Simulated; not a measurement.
Debugging a comparison of functionals at one structure of Tl2S, space group P-3m1 (unnamed code's Python interface).

The script, `xc_tl2s.py`:
```python
# -*- coding: utf-8 -*-
"""One structure of Tl2S under several functionals."""

from dataclasses import dataclass

import dft as az
from ase import Atoms


@dataclass
class RunConfig:
    mesh: tuple[int, ...] = (5, 5, 3)
    smearing: str = "fixed"


settings = RunConfig()


def main():
    atoms = Atoms(
        ["Tl", "Tl", "S"],
        scaled_positions=[
            (1 / 3, 2 / 3, 0.7258),
            (2 / 3, 1 / 3, 0.2742),
            (0.0, 0.0, 0.0),
        ],
        cell=[
            (4.05, 0.0, 0.0),
            (-2.025, 3.507403, 0.0),
            (0.0, 0.0, 6.063333),
        ],
        pbc=True,
    )
    tl2s = az.Crystal.from_ase(atoms)

    setup = (
        tl2s.calculation()
        .kpoints(*settings.mesh)
        .basis(19 * az.Ha)
        .occupations(settings.smearing)
        .band_table()
    )

    rows = []
    for value in ["revpbe", "pbesol", "rpbe", "r2scan"]:
        report = setup.functional(value).run(threads=1).report
        rows.append((value, report["free_energy_ev"] / len(report["lattice"]["sites"]), report["n_iterations"], report["gap_by_band_count_ev"], report["n_kpoints"]))

    print("  functional   F/atom (eV)    iterations  gap by band count (eV)      k-points")
    for row in rows:
        print(f"{str(row[0]):>12s}  {row[1]:12.5f}  {row[2]:12d}  {row[3]:22.3f}  {row[4]:12d}")


if __name__ == "__main__":
    main()
```

```console
$ python xc_tl2s.py
RunWarning: iter 1: σ=0 fill of 16 bands saw a band overlap (occupied 8.7142 eV > unoccupied 8.3645 eV) — on an unconverged iterate often a transient of an unconverged empty band; one that stands at the close is told there (band_overlap_at_count); if the run fails to converge, the spectrum is likely genuinely metallic at σ=0 — use a smearing of finite width or the tetrahedron method (which not every kind of run takes: see the entry of scf.occupations.method in the input reference), with at [...]
RunWarning: the bands overlap at the fill by count (16 filled at each k-point of a channel): the highest filled level, 8.791648 eV at k-index 0, stands 0.4146 eV over the lowest empty one, 8.377070 eV at k-index 10, so that a fill of the lowest levels lies lower and no gap is reported. A metal, or a carrier in a host's bands, wants a smearing of finite width or the tetrahedron method (`scf.occupations.method`). A defect's level that its images broaden is meant whole, and this fill is then the [...]
  functional   F/atom (eV)    iterations  gap by band count (eV)      k-points
      revpbe   -7938.35695             7                  -0.415            12
      pbesol   -7825.70181             6                  -0.588            12
        rpbe   -7941.55317             7                  -0.388            12
      r2scan   -7941.39839             7                  -0.313            12
```
(Warnings from the package without file and line, shortened, repeats left out.)

The script ran to its end, but the result can't be trusted. Why?

The fault: fixed occupations, though the bands overlap at this level of theory. The correction:

```diff
--- before
+++ after
@@ -12,3 +12,4 @@
     mesh: tuple[int, ...] = (5, 5, 3)
-    smearing: str = "fixed"
+    smearing: str = "fermi_dirac"
+    smearing_width: float = 0.1
 
@@ -39,4 +40,3 @@
         .basis(19 * az.Ha)
-        .occupations(settings.smearing)
-        .band_table()
+        .occupations(settings.smearing, width=settings.smearing_width)
     )
@@ -46,7 +46,7 @@
         report = setup.functional(value).run(threads=1).report
-        rows.append((value, report["free_energy_ev"] / len(report["lattice"]["sites"]), report["n_iterations"], report["gap_by_band_count_ev"], report["n_kpoints"]))
+        rows.append((value, report["free_energy_ev"] / len(report["lattice"]["sites"]), report["n_iterations"], report["n_kpoints"]))
 
-    print("  functional   F/atom (eV)    iterations  gap by band count (eV)      k-points")
+    print("  functional   F/atom (eV)    iterations      k-points")
     for row in rows:
-        print(f"{str(row[0]):>12s}  {row[1]:12.5f}  {row[2]:12d}  {row[3]:22.3f}  {row[4]:12d}")
+        print(f"{str(row[0]):>12s}  {row[1]:12.5f}  {row[2]:12d}  {row[3]:12d}")
```

The mended script runs so:

`python xc_tl2s.py` gives:
```text
  functional   F/atom (eV)    iterations      k-points
      revpbe   -7938.36307             6            12
      pbesol   -7825.70956             6            12
        rpbe   -7941.55905             7            12
      r2scan   -7941.40358             7            12
```

What to keep in mind:
- The mesh is modest for a metal, so energies can be off by several to tens of meV an atom and pressures by half a GPa or more; differences at equal mesh fare better.
- Spin-orbit coupling, which matters for elements this heavy, is left out.
- The structure is a deposited one; some such entries were measured under pressure or heat, so a shift against it needn't be the functional's error alone.
- Total energies of different functionals can't be compared; pressures, moments and gaps at this one structure can.
- Timing: 9.1 s on 1 thread of Arm Neoverse V1 (shared host), peak memory 0.52 GiB.

(A comment or docstring line of the script was reworded after the run, the code is as it ran; lines on the test bed's own set-up are left out of the output.)
